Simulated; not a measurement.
A generator proposed this cell of CdS2.

```
CELL_PARAMETERS angstrom
3.23439 1.86738 4.36731
-3.23439 1.86738 4.36731
0.00000 -3.73476 4.36731
ATOMIC_POSITIONS crystal
Cd 0.89633 0.89633 0.89633
Cd 0.10367 0.10367 0.10367
S 0.50000 0.50000 0.00000
S 0.00000 0.50000 0.50000
S 0.50000 0.00000 0.50000
S 0.50000 0.50000 0.50000
```

Computed with an electronic-structure code, DFT PBE, scalar-relativistic, plane waves, PAW. Cutoff 420 eV; k points 3×3×3 on the computed 6-atom cell (Γ-centred); Gaussian smearing, width 0.10 eV; no spin polarisation.

Formation energies are uncorrected and refer to the elements' standard structures at the same level.

**Question.** Estimate its pressure, forces and energy as it stands.

**Answer.** The pressure is -7.1 GPa (the mean over three directions, positive in compression), the largest force is 0.60 eV/Å, and the energy is +0.90 eV/atom against the elements. The shortest distance is 2.72 Å.

**Question.** How much does it gain on relaxing, and where does it end?

**Answer.** Relaxing gains about 0.72 eV/atom (the start's value is from the coarse mesh, so the gain is rough) in 16 ionic steps and ends at +0.18 eV/atom on the finer mesh. The symmetry stays R-3m (No. 166). The volume per atom shrinks by 20.8 %, from 26.4 to 20.9 Å³. The shortest distance goes from 2.72 Å (Cd–Cd) to 2.51 Å (S–S). The ratio c/a of the conventional cell changes by a factor of 0.67. Conventional cell: a = 6.844 Å, c = 9.272 Å. Cd has 3 S at 2.64 Å, 1 Cd at 2.69 Å and 1 S at 3.29 Å; around S on a site of symmetry 2/m lie 2 S at 2.51 Å and 2 Cd at 2.64 Å; S on a site of symmetry -3m has 6 S at 2.51 Å.

The last run used a 6×6×6 mesh for its 6-atom cell and Gaussian smearing of 0.10 eV. The reference form of S is held partly by dispersion forces, which this level lacks. The relaxation can't lower the symmetry of the start. Symmetry constrained the relaxation, so the result can be a saddle point. Another cell of CdS2 relaxed alike, in Pa-3 (a Materials Project cell), lies 0.52 eV/atom lower, so this cell isn't the stable form at this level.

Wall time of the runs, where recorded: PBE single point (6 atoms), 4.7 s; PBE cell relaxation (3 runs, 6 to 12 atoms), 50 s to 2.1 min each. They ran on one thread of Intel Xeon at 2.7 GHz. Launch command: `dft run input.yaml --threads 1 --pin off --max-ram 2560MiB --backend cpu --events-out ev --progress --plain --runs-dir out`. Each time covers all that its run computed. The hosts were shared, so the times are rough. The program was a development build.
